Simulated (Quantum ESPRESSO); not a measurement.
AlAs: zone-centre phonons under several settings

```
As Al
1.0
     0.00000    2.83040    2.83040
     2.83040    0.00000    2.83040
     2.83040    2.83040    0.00000
As Al
1 1
Cartesian
  4.2456 4.2456 4.2456
  0.0000 0.0000 0.0000
```

All runs used Quantum ESPRESSO 7.5; no spin polarisation; cutoff 1143 eV; occupations smeared at first, fixed for the response.

| level | potentials | k mesh (s: shifted) | geometry | volume (Å³/atom) | pressure (GPa) | lowest optical mode without the field (cm⁻¹) | sum of the Born charges (e) |
| --- | --- | --- | --- | --- | --- | --- | --- |
| PBE | PseudoDojo 0.4.1 SR PBE standard | 6 × 6 × 6s | given cell, atoms relaxed | 22.67 | 2.6 | 361 | 0.00 |
| PBEsol | PseudoDojo 0.4.1 SR PBEsol standard | 6 × 6 × 6s | relaxed cell | 22.84 | 0.0 | 354 | 0.00 |
| PBE | PseudoDojo 0.4.1 SR PBE standard | 4 × 4 × 4s | relaxed cell | ? | 0.0 | ? | ? |
| rPW86PBE+rVV10 | PseudoDojo 0.4.1 SR PBE standard | 6 × 6 × 6s | relaxed cell | 23.79 | 0.0 | 340 | 0.00 |

Q: What stands in the row left open?

A: Volume 23.48 Å³/atom; lowest optical mode without the field 347 cm⁻¹; sum of the Born charges -0.07 e.

Caveats: the potentials were made for another functional, which shifts forces and pressure (some runs).

For the row left open. Caveat: the k mesh is coarse; the Born charges break their sum rule by 0.07 e, a sign of too thin a mesh.

Cost: 4 timed runs behind this took 11 to 43 min of wall time each, on one thread of Arm Neoverse V1 or Arm Neoverse V2. Among them: PBE phonon run, 11 min; PBEsol phonon run, 12 min. The times give a sense of scale, and aren't a controlled comparison. The hosts were shared, so the times are rough.
